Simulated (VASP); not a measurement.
# BaO (Fm-3m) in VASP: settings compared

The runs below take BaO through band structure, density of states, with HSE06, HSE03, PBE0, SCAN+MBD-FI, RPBE+D3.

All numbers are computed with VASP 6.6.1; they aren't measurements. Logs are shortened: lines on timing, memory, paths and dates and some standing lists are left out, and cuts for length are marked.

## 1. The crystal as given

The structure is cubic, space group Fm-3m (No. 225). Conventional cell: a = 5.500 Å, b = 5.500 Å, c = 5.500 Å, α = 90.00°, β = 90.00°, γ = 90.00°. Ba (site symmetry m-3m) is surrounded by 6 O at 2.75 Å. O (site symmetry m-3m) is surrounded by 6 Ba at 2.75 Å.

## 2. Band structure, HSE06

Contents of POSCAR:

```
BaO
1.0
    0.0000000000      2.7500000000      2.7500000000
    2.7500000000      0.0000000000      2.7500000000
    2.7500000000      2.7500000000      0.0000000000
Ba O
1 1
Direct
    0.0000000000      0.0000000000      0.0000000000
    0.5000000000      0.5000000000      0.5000000000
```

Contents of INCAR.step1:

```
ALGO = Normal
EDIFF = 1E-5
ENCUT = 520
GGA = PE
ISIF = 2
ISMEAR = 0
KPAR = 4
LASPH = True
LCHARG = False
LREAL = False
LWAVE = True
NBANDS = 15
NELM = 100
PREC = Accurate
SIGMA = 0.02
```

Contents of INCAR.step2:

```
ALGO = Normal
EDIFF = 1E-6
ENCUT = 520
GGA = PE
HFSCREEN = 0.2
ISIF = 2
ISMEAR = 0
ISTART = 1
KPAR = 4
LASPH = True
LCHARG = False
LHFCALC = True
LREAL = False
LWAVE = False
NBANDS = 15
NELM = 100
PREC = Accurate
PRECFOCK = Fast
SIGMA = 0.02
```

Contents of KPOINTS:

```
k-points
0
Gamma
  6 6 6
```

Contents of KPOINTS_OPT:

```
path GXWKGLUWLK,UX
10
line-mode
reciprocal
 0.0000000000  0.0000000000  0.0000000000  G
 0.5000000000  0.0000000000  0.5000000000  X

 0.5000000000  0.0000000000  0.5000000000  X
 0.5000000000  0.2500000000  0.7500000000  W

 0.5000000000  0.2500000000  0.7500000000  W
 0.3750000000  0.3750000000  0.7500000000  K

 0.3750000000  0.3750000000  0.7500000000  K
 0.0000000000  0.0000000000  0.0000000000  G

 0.0000000000  0.0000000000  0.0000000000  G
 0.5000000000  0.5000000000  0.5000000000  L

 0.5000000000  0.5000000000  0.5000000000  L
 0.6250000000  0.2500000000  0.6250000000  U

 0.6250000000  0.2500000000  0.6250000000  U
 0.5000000000  0.2500000000  0.7500000000  W

 0.5000000000  0.2500000000  0.7500000000  W
 0.5000000000  0.5000000000  0.5000000000  L

 0.5000000000  0.5000000000  0.5000000000  L
 0.3750000000  0.3750000000  0.7500000000  K

 0.6250000000  0.2500000000  0.6250000000  U
 0.5000000000  0.0000000000  0.5000000000  X
```

Potentials or basis: VASP PAW PBE potentials, release 64 (Ba_sv, O).

Run with:

```bash
> cat potpaw_PBE.64/Ba_sv/POTCAR potpaw_PBE.64/O/POTCAR > POTCAR
> cp INCAR.step1 INCAR
> mpirun -np 4 vasp_std > vasp.out
> cp INCAR.step2 INCAR
> mpirun -np 4 vasp_std > vasp.out
```

OUTCAR:

```text
EDIFF = 1E-6
   ENCUT = 520
   GGA = PE
   HFSCREEN = 0.2
   ISIF = 2
   ISMEAR = 0
   ISTART = 1
   LASPH = True
   LHFCALC = True
   LREAL = False
   NELM = 100
   PREC = Accurate
   PRECFOCK = Fast

 ion  position               nearest neighbor table
   1  0.000  0.000  0.000-   2 2.75   2 2.75   2 2.75   2 2.75   2 2.75   2 2.75
   2  0.500  0.500  0.500-   1 2.75   1 2.75   1 2.75   1 2.75   1 2.75   1 2.75

  LATTYP: Found a face centered cubic cell.
 ALAT       =     5.5000000000

  Lattice vectors:

 A1 = (   0.0000000000,   2.7500000000,   2.7500000000)
 A2 = (   2.7500000000,   0.0000000000,   2.7500000000)
 A3 = (   2.7500000000,   2.7500000000,   0.0000000000)

Analysis of symmetry for initial positions (statically):
=====================================================================
 Subroutine PRICEL returns:
 Original cell was already a primitive cell.

 Routine SETGRP: Setting up the symmetry group for a
 face centered cubic supercell.

 Subroutine GETGRP returns: Found 48 space group operations
 (whereof 48 operations were pure point group operations)
 out of a pool of 48 trial point group operations.

The static configuration has the point symmetry O_h .

Analysis of symmetry for dynamics (positions and initial velocities):
=====================================================================
 Subroutine PRICEL returns:
 Original cell was already a primitive cell.

 Routine SETGRP: Setting up the symmetry group for a
 face centered cubic supercell.

 Subroutine GETGRP returns: Found 48 space group operations
 (whereof 48 operations were pure point group operations)
 out of a pool of 48 trial point group operations.

The dynamic configuration has the point symmetry O_h .

 Subroutine INISYM returns: Found 48 space group operations
 (whereof 48 operations are pure point group operations),
 and found     1 'primitive' translations

----------------------------------------------------------------------------------------

                                     Primitive cell

  volume of cell :      41.5938

  direct lattice vectors                    reciprocal lattice vectors
     0.000000000  2.750000000  2.750000000    -0.181818182  0.181818182  0.181818182
     2.750000000  0.000000000  2.750000000     0.181818182 -0.181818182  0.181818182
     2.750000000  2.750000000  0.000000000     0.181818182  0.181818182 -0.181818182

  length of vectors
     3.889087297  3.889087297  3.889087297     0.314918329  0.314918329  0.314918329

  position of ions in fractional coordinates (direct lattice)
     0.000000000  0.000000000  0.000000000
     0.500000000  0.500000000  0.500000000

  ion indices of the primitive-cell ions
   primitive index   ion index
                 1           1
                 2           2

----------------------------------------------------------------------------------------

 KPOINTS: k-points

Automatic generation of k-mesh.
 Grid dimensions read from file:
 generate k-points for:    6    6    6

 Generating k-lattice:

  Cartesian coordinates                     Fractional coordinates (reciprocal lattice)
    -0.030303030  0.030303030  0.030303030     0.166666667  0.000000000  0.000000000
     0.030303030 -0.030303030  0.030303030     0.000000000  0.166666667  0.000000000
     0.030303030  0.030303030 -0.030303030     0.000000000  0.000000000  0.166666667

  Length of vectors
     0.052486388  0.052486388  0.052486388

  Shift w.r.t. Gamma in fractional coordinates (k-lattice)
     0.000000000  0.000000000  0.000000000

 Subroutine IBZKPT returns following result:
 ===========================================

 Found     16 irreducible k-points:

 Following reciprocal coordinates:
            Coordinates               Weight
  0.000000  0.000000  0.000000      1.000000
  0.166667  0.000000  0.000000      8.000000
  0.333333  0.000000  0.000000      8.000000
  0.500000  0.000000  0.000000      4.000000
  0.166667  0.166667  0.000000      6.000000
  0.333333  0.166667  0.000000     24.000000
[... 8 lines left out ...]
 -0.333333  0.333333  0.166667     24.000000
 -0.333333  0.500000  0.166667     12.000000
   k-points           NKPTS =     16   k-points in BZ     NKDIM =    216   number of bands    NBANDS=     15
   number of dos      NEDOS =    301   number of ions     NIONS =      2
   total plane-waves  NPLWV =  27000
   dimension x,y,z NGX =    30 NGY =   30 NGZ =   30
   dimension x,y,z NGXF=    60 NGYF=   60 NGZF=   60
   ions per type =               1   1
   NGX,Y,Z   is equivalent  to a cutoff of  12.82, 12.82, 12.82 a.u.
   NGXF,Y,Z  is equivalent  to a cutoff of  25.65, 25.65, 25.65 a.u.
 SYSTEM =  unknown system
   PREC   = accura    normal or accurate (medium, high low for compatibility)
   ISTART =      1    job   : 0-new  1-cont  2-samecut
   ICHARG =      0    charge: 1-file 2-atom 10-const
   ISPIN  =      1    spin polarized calculation?
   LNONCOLLINEAR =      F non collinear calculations
   LSORBIT =      F    spin-orbit coupling
   LASPH  =      T    aspherical Exc in radial PAW
   ENCUT  =  520.0 eV  38.22 Ry    6.18 a.u.   7.23  7.23  7.23*2*pi/ulx,y,z
   NELM   =    100;   NELMIN=  2; NELMDL=  0     # of ELM steps
   EDIFF  = 0.1E-05   stopping-criterion for ELM
   LREAL  =      F    real-space projection
   EDIFFG = 0.1E-04   stopping-criterion for IOM
   NSW    =      0    number of steps for IOM
   IBRION =     -1    ionic relax: 0-MD 1-quasi-New 2-CG
   NFREE  =      0    steps in history (QN), initial steepest desc. (CG)
   ISIF   =      2    stress and relaxation
   ISYM   =      3    0-nonsym 1-usesym 2-fastsym
   POTIM  = 0.5000    time-step for ionic-motion
   TEBEG  =    0.0;   TEEND  =   0.0 temperature during run
   PSTRESS=    0.0 pullay stress
   NELECT =      16.0000    total number of electrons
   NUPDOWN=      -1.0000    fix difference up-down
   EMIN   =  10.00;   EMAX   =-10.00  energy-range for DOS
   EFERMI =   0.00;   METHOD = LEGACY
   ISMEAR =     0;   SIGMA  =   0.02  broadening in eV -4-tet -1-fermi 0-gaus
   EFERMI_NEDOS =   21; number of points for ismear=-14 and -15
   IALGO  =     38    algorithm
   IMIX   =      1    mixing-type and parameters
     AMIX     =   0.40;   BMIX     =  1.00
     AMIX_MAG =   1.60;   BMIX_MAG =  1.00
  volume/ion in A,a.u.               =      20.80       140.34
  Fermi-wavevector in a.u.,A,eV,Ry     =   1.190617  2.249940 19.287200  1.417569
  Thomas-Fermi vector in A             =   2.326698
   LORBIT       =      0    0 simple, 1 ext, 2 COOP (PROOUT), +10 PAW based schemes
   GGA     = PE    functional components
   LHFCALC =     T    Hartree Fock is set to
   PRECFOCK=fast      Normal, Fast or Accurate (Low or Medium for compatibility)
   ENCUT4O =  -1.0   cutoff for four orbital integrals eV
   NKREDX  =     1    reduce k-point grid by
   NKREDY  =     1    reduce k-point grid by
   NKREDZ  =     1    reduce k-point grid by
   AEXX    =    0.2500 exact exchange contribution
   HFSCREEN=    0.2000 screening length (either q_TF or 0.3 A-1)
   HFSCREENC=   0.2000 screening length for correlation (either q_TF or 0.3 A-1)
   ENCUTFOCK=  -1.0 apply spherical cutoff to Coloumb kernel
   IVDW    =     0    specifies the selected vdW correction
   LEPSILON=     F    determine dielectric tensor
   LRPA    =     F    only Hartree local field effects (RPA)
 non-spin polarized calculation
 Gauss-broadening in eV      SIGMA  =   0.02
  energy-cutoff  :      520.00
  volume of cell :       41.59
 maximum number of plane-waves:      1139
 NGX is ok and might be reduce to    30
  NGX = 18; NGY = 18; NGZ = 18

 number of electron      15.9999996 magnetization

 Free energy of the ion-electron system (eV)
  ---------------------------------------------------
  ext. energy  EPLUGINS =         0.00000000
  ---------------------------------------------------
  free energy    TOTEN  =       -13.86888007 eV

  energy without entropy =      -13.86888007  energy(sigma->0) =      -13.86888007

 E-fermi :   1.1854     XC(G=0):  -8.0192

 val. band max:        1.0675476728   @ k =   0.5000   0.5000   0.0000
 cond. band min:       4.2599675664   @ k =   0.5000   0.5000   0.0000
 fundamental gap:      3.1924198935
 Fermi energy:         1.1853706697

 k-point     1 :       0.0000    0.0000    0.0000
  band No.  band energies     occupation
      1     -26.3574      2.00000
      2     -15.5245      2.00000
      3      -9.7212      2.00000
      4      -9.7212      2.00000
      5      -9.7212      2.00000
      6       0.6067      2.00000
      7       0.6067      2.00000
      8       0.6067      2.00000
      9       6.0569      0.00000
     10       7.1815      0.00000
     11       7.1815      0.00000
     12       7.1815      0.00000
     13       9.5765      0.00000
     14       9.5765      0.00000
     15      12.4944      0.00000

 k-point     2 :       0.1667    0.0000    0.0000
  band No.  band energies     occupation
      1     -26.2813      2.00000
      2     -15.7134      2.00000
      3      -9.7981      2.00000
      4      -9.7513      2.00000
      5      -9.7513      2.00000
      6       0.0652      2.00000
      7       0.2478      2.00000
      8       0.2478      2.00000
      9       6.8829      0.00000
     10       7.2923      0.00000
     11       7.7272      0.00000
     12       7.7272      0.00000
     13      10.3328      0.00000
     14      10.3328      0.00000
     15      14.2018      0.00000
[... 221 lines left out ...]
      3     -10.6979      2.00000
      4     -10.6936      2.00000
      5      -9.8249      2.00000
      6      -0.5693      2.00000
      7       0.4330      2.00000
      8       0.4530      2.00000
      9       7.2467      0.00000
     10       7.5057      0.00000
     11      10.1078      0.00000
     12      11.3768      0.00000
     13      12.9085      0.00000
     14      14.8110      0.00000
     15      15.4358      0.00000

 k-point    16 :      -0.3333    0.5000    0.1667
  band No.  band energies     occupation
      1     -25.9540      2.00000
      2     -15.8989      2.00000
      3     -11.1871      2.00000
      4     -10.6761      2.00000
      5      -9.9555      2.00000
      6      -0.1647      2.00000
      7       0.7921      2.00000
      8       0.9335      2.00000
      9       5.6428      0.00000
     10       8.8078      0.00000
     11       9.3779      0.00000
     12      12.4607      0.00000
     13      12.6794      0.00000
     14      15.0431      0.00000
     15      15.3159      0.00000

------------------------ aborting loop because EDIFF is reached ----------------------------------------

  FORCE on cell =-STRESS in cart. coord.  units (eV):
  Direction    XX          YY          ZZ          XY          YZ          ZX
  --------------------------------------------------------------------------------------
  -------------------------------------------------------------------------------------
  Total        0.8017100      0.8017100      0.8017100     -0.0000000      0.0000000      0.0000000
  in kB       30.8816001     30.8816001     30.8816001     -0.0000000      0.0000000      0.0000000
  external PRESSURE =      30.8816001 kB  Pullay stress =       0.0000000 kB

 VOLUME and BASIS-vectors are now :
 -----------------------------------------------------------------------------
  energy-cutoff  :      520.00
  volume of cell :       41.59
      direct lattice vectors                 reciprocal lattice vectors
     0.000000000  2.750000000  2.750000000    -0.181818182  0.181818182  0.181818182
     2.750000000  0.000000000  2.750000000     0.181818182 -0.181818182  0.181818182
     2.750000000  2.750000000  0.000000000     0.181818182  0.181818182 -0.181818182

 POSITION                                       TOTAL-FORCE (eV/Angst)
 -----------------------------------------------------------------------------------
      0.00000      0.00000      0.00000         0.000000      0.000000      0.000000
      2.75000      2.75000      2.75000        -0.000000     -0.000000     -0.000000
 -----------------------------------------------------------------------------------
    total drift:                                0.000000      0.000000      0.000000

  FREE ENERGIE OF THE ION-ELECTRON SYSTEM (eV)
  ---------------------------------------------------
  free  energy   TOTEN  =       -13.8688800676 eV

  energy  without entropy=      -13.8688800676  energy(sigma->0) =      -13.86888007
```

Run time: 24 min. Hardware: 4 MPI ranks of Intel Xeon Platinum 8375C at 2.90GHz (Ice Lake), shared host; peak memory 0.33 GiB.

What came out:

```yaml
Free_energy: -13.8689 eV
Pressure: 3.1 GPa
Band_gap_on_the_k_mesh: 3.19 eV, direct
Band_gap_along_the_path: 3.19 eV, direct
```

Levels at the corners of the path, in eV from the valence-band top:
```tsv
point	band 6	band 7	band 8	band 9	band 10	band 11
Γ	-0.46	-0.46	-0.46	4.99	6.11	6.11
X	-0.22	-0.22	0.00	3.19	7.58	10.63
X	-0.22	-0.22	0.00	3.19	7.58	10.63
W	-1.54	-0.23	-0.23	6.02	6.02	8.49
W	-1.54	-0.23	-0.23	6.02	6.02	8.49
K	-1.04	-0.87	-0.16	4.73	8.14	8.66
K	-1.04	-0.87	-0.16	4.73	8.14	8.66
Γ	-0.46	-0.46	-0.46	4.99	6.11	6.11
Γ	-0.46	-0.46	-0.46	4.99	6.11	6.11
L	-2.19	-1.71	-1.71	6.40	8.84	8.84
L	-2.19	-1.71	-1.71	6.40	8.84	8.84
U	-1.04	-0.87	-0.16	4.73	8.14	8.66
U	-1.04	-0.87	-0.16	4.73	8.14	8.66
W	-1.54	-0.23	-0.23	6.02	6.02	8.49
W	-1.54	-0.23	-0.23	6.02	6.02	8.49
L	-2.19	-1.71	-1.71	6.40	8.84	8.84
L	-2.19	-1.71	-1.71	6.40	8.84	8.84
K	-1.04	-0.87	-0.16	4.73	8.14	8.66
U	-1.04	-0.87	-0.16	4.73	8.14	8.66
X	-0.22	-0.22	0.00	3.19	7.58	10.63
```

Caveat: the PAW data sets were made with another functional, which shifts forces and pressure a little; spin-orbit coupling is left out, which moves the levels of the heavy elements.

## 3. Band structure, HSE03

POSCAR is that of step 2.

INCAR.step1 is that of step 2.

INCAR.step2: that of step 2 with these lines changed.

```diff
@@ -4,3 +4,3 @@
 GGA = PE
-HFSCREEN = 0.2
+HFSCREEN = 0.3
 ISIF = 2
```

KPOINTS is that of step 2.

KPOINTS_OPT is that of step 2.

Potentials or basis: VASP PAW PBE potentials, release 64 (Ba_sv, O).

Run with:

```bash
> cat potpaw_PBE.64/Ba_sv/POTCAR potpaw_PBE.64/O/POTCAR > POTCAR
> cp INCAR.step1 INCAR
> mpirun -np 4 vasp_std > vasp.out
> cp INCAR.step2 INCAR
> mpirun -np 4 vasp_std > vasp.out
```

Run time: 23 min. Hardware: 4 MPI ranks of Intel Xeon Platinum 8375C at 2.90GHz (Ice Lake), shared host; peak memory 0.34 GiB.

The run converged. Its results:

| Quantity | Value |
| --- | --- |
| Free energy | -13.6010 eV |
| Pressure | 3.2 GPa |
| Band gap on the k mesh | 2.93 eV, direct |
| Band gap along the path | 2.93 eV, direct |

Levels at the corners of the path, in eV from the valence-band top:
| point | band 4 | band 5 | band 6 | band 7 | band 8 | band 9 | band 10 | band 11 | band 12 | band 13 |
| --- | --- | --- | --- | --- | --- | --- | --- | --- | --- | --- |
| Γ | -10.76 | -10.76 | -0.46 | -0.46 | -0.46 | 4.74 | 5.83 | 5.83 | 5.83 | 8.22 |
| X | -11.43 | -11.43 | -0.22 | -0.22 | 0.00 | 2.93 | 7.30 | 10.33 | 10.84 | 11.28 |
| X | -11.43 | -11.43 | -0.22 | -0.22 | 0.00 | 2.93 | 7.30 | 10.33 | 10.84 | 11.28 |
| W | -11.96 | -10.84 | -1.53 | -0.23 | -0.23 | 5.74 | 5.74 | 8.21 | 11.31 | 11.39 |
| W | -11.96 | -10.84 | -1.53 | -0.23 | -0.23 | 5.74 | 5.74 | 8.21 | 11.31 | 11.39 |
| K | -11.30 | -11.24 | -1.04 | -0.87 | -0.16 | 4.46 | 7.85 | 8.38 | 10.05 | 11.07 |
| K | -11.30 | -11.24 | -1.04 | -0.87 | -0.16 | 4.46 | 7.85 | 8.38 | 10.05 | 11.07 |
| Γ | -10.76 | -10.76 | -0.46 | -0.46 | -0.46 | 4.74 | 5.83 | 5.83 | 5.83 | 8.22 |
| Γ | -10.76 | -10.76 | -0.46 | -0.46 | -0.46 | 4.74 | 5.83 | 5.83 | 5.83 | 8.22 |
| L | -10.88 | -10.88 | -2.16 | -1.69 | -1.69 | 6.11 | 8.53 | 8.53 | 9.46 | 12.16 |
| L | -10.88 | -10.88 | -2.16 | -1.69 | -1.69 | 6.11 | 8.53 | 8.53 | 9.46 | 12.16 |
| U | -11.30 | -11.24 | -1.04 | -0.87 | -0.16 | 4.46 | 7.85 | 8.38 | 10.05 | 11.07 |
| U | -11.30 | -11.24 | -1.04 | -0.87 | -0.16 | 4.46 | 7.85 | 8.38 | 10.05 | 11.07 |
| W | -11.96 | -10.84 | -1.53 | -0.23 | -0.23 | 5.74 | 5.74 | 8.21 | 11.31 | 11.39 |
| W | -11.96 | -10.84 | -1.53 | -0.23 | -0.23 | 5.74 | 5.74 | 8.21 | 11.31 | 11.39 |
| L | -10.88 | -10.88 | -2.16 | -1.69 | -1.69 | 6.11 | 8.53 | 8.53 | 9.46 | 12.16 |
| L | -10.88 | -10.88 | -2.16 | -1.69 | -1.69 | 6.11 | 8.53 | 8.53 | 9.46 | 12.16 |
| K | -11.30 | -11.24 | -1.04 | -0.87 | -0.16 | 4.46 | 7.85 | 8.38 | 10.05 | 11.07 |
| U | -11.30 | -11.24 | -1.04 | -0.87 | -0.16 | 4.46 | 7.85 | 8.38 | 10.05 | 11.07 |
| X | -11.43 | -11.43 | -0.22 | -0.22 | 0.00 | 2.93 | 7.30 | 10.33 | 10.84 | 11.28 |

Caveat: the PAW data sets were made with another functional, which shifts forces and pressure a little; spin-orbit coupling is left out, which moves the levels of the heavy elements.

(Continued in part 2 of 2.)
